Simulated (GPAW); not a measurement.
Set up this calculation in GPAW 26.7.0, as an ASE script.

- Task: relaxation of cell and atoms
- Functional: BLYP
- Potentials or basis: PAW data sets generated in the run's folder for this functional
- Cutoff: 800 eV
- Basis: pw
- k mesh: 13 × 13 × 13
- Occupations: fermi-dirac, width 0.05 eV
- Spin: no spin polarisation
- Eigensolver: davidson
- Maxiter: 150
- Optimizer: BFGS
- Fmax: 0.02 eV/Å
- Max steps: 60
- Convergence: density=1e-05 forces=0.0001

The structure of BN lies in POSCAR:

```
BN
1.0
    0.0000000000      1.8130010000      1.8130010000
    1.8130010000      0.0000000000      1.8130010000
    1.8130010000      1.8130010000      0.0000000000
N B
1 1
Direct
    0.2500000000      0.2500000000      0.2500000000
    0.0000000000      0.0000000000      0.0000000000
```

The cell is a database's computed one.

The input as run:

run.py

```python
from ase.filters import FrechetCellFilter
from ase.io import read, write
from ase.optimize import BFGS
from gpaw import GPAW, PW, setup_paths

setup_paths.insert(0, '.')

atoms = read('POSCAR')

calc = GPAW(mode=PW(800),
            xc='BLYP',
            kpts={'size': (13, 13, 13), 'gamma': True},
            occupations={'name': 'fermi-dirac', 'width': 0.05},
            nbands=11,
            convergence={'density': 1e-05, 'forces': 0.0001},
            eigensolver='davidson',
            maxiter=150,
            txt='gpaw.txt')
atoms.calc = calc
opt = BFGS(FrechetCellFilter(atoms), trajectory='relax.traj', logfile='-')
done = opt.run(fmax=0.02, steps=60)
calc.write('gs.gpw')
write('result.traj', atoms)
print('Converged:', done)
print('Cell:', atoms.cell.cellpar().round(4))
print('Volume:', round(atoms.get_volume(), 4))
print(atoms.get_scaled_positions().round(5))
```

Potentials or basis: PAW data sets generated in the run's folder for this functional, pw.

Launch:

```sh
$ gpaw-setup -f BLYP B N
$ OMP_NUM_THREADS=1 python run.py
```

It gave:

```yaml
Relaxed_volume: 6.04 Å³/atom
Relaxed_cell: a = 2.576 Å, b = 2.576 Å, c = 2.576 Å, α = 60.00°, β = 60.00°, γ = 60.00°
Space_group_after_relaxing_to_0.05_Å: F-43m (No. 216)
Energy_gained_by_relaxing: 2.1 meV/atom
Ionic_steps: 3
Pressure_after_relaxing: 0.1 GPa
Band_gap_on_the_k_mesh: 4.91 eV, indirect (least direct gap 8.81 eV)
```

Caveat: the real-space grid changes only in steps as the cell moves; an odd mesh through Γ misses points on the zone boundary, where band edges often lie.

Wall time 29 s on 1 thread of Arm Neoverse V2, with other jobs on the host, peak memory 0.17 GiB.
